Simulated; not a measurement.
## V2N (P-31m), random displacements

These are results of DFT PBE, scalar-relativistic, plane waves, PAW, not measurements. Cutoff 420 eV, Γ-centred 12×12×10 k-points, Gaussian smearing of 0.15 eV. No spin polarisation. Energies are free energies at this smearing, counted from the undisturbed cell; pressure is positive in compression.

The starting cell (relaxed at this level; it needn't be the usual structure):

```
CELL_PARAMETERS angstrom
4.90081 0.00000 0.00000
-2.45041 4.24423 0.00000
0.00000 0.00000 4.53635
ATOMIC_POSITIONS crystal
V 0.66438 0.00000 0.75299
V 0.66438 0.66438 0.24701
V 0.00000 0.33562 0.24701
V 0.00000 0.66438 0.75299
V 0.33562 0.33562 0.75299
V 0.33562 0.00000 0.24701
N 0.00000 0.00000 0.00000
N 0.33333 0.66667 0.50000
N 0.66667 0.33333 0.50000
```

The atoms are displaced (Å, in the unstrained cell):

| atom | ux | uy | uz |
| --- | --- | --- | --- |
| V1 | -0.242 | 0.485 | 0.171 |
| V2 | 0.217 | -0.149 | 0.103 |
| V3 | 0.174 | -0.195 | -0.209 |
| V4 | 0.104 | -0.440 | 0.424 |
| V5 | 0.157 | 0.454 | -0.156 |
| V6 | 0.112 | -0.298 | -0.079 |
| N7 | -0.037 | 0.181 | 0.359 |
| N8 | -0.145 | 0.134 | -0.123 |
| N9 | -0.341 | -0.173 | -0.490 |

Strain (Voigt, engineering shear): (0.0018, 0.0455, -0.0542, -0.0105, 0.0430, -0.0770).

Problem. What are the energy change, the stress and the forces?

Solution. ΔE = 1625.0 meV/atom; stress (xx, yy, zz, yz, xz, xy; compression positive) (38.66, 89.77, 57.81, 5.39, -5.29, -20.03) GPa.
| atom | Fx (eV/Å) | Fy | Fz |
| --- | --- | --- | --- |
| V1 | 0.74 | -5.26 | -4.34 |
| V2 | -2.75 | 6.93 | -3.17 |
| V3 | -9.11 | 17.36 | 12.54 |
| V4 | 0.26 | 5.56 | -5.26 |
| V5 | -3.20 | -0.96 | 2.85 |
| V6 | -3.30 | 2.23 | -3.19 |
| N7 | 9.98 | -18.07 | -9.32 |
| N8 | 3.72 | -4.28 | 5.04 |
| N9 | 3.68 | -3.51 | 4.86 |

Cost: 1 run of about 6.4 core-minutes, on Intel Xeon Processor @ 2.70GHz (shared hosts).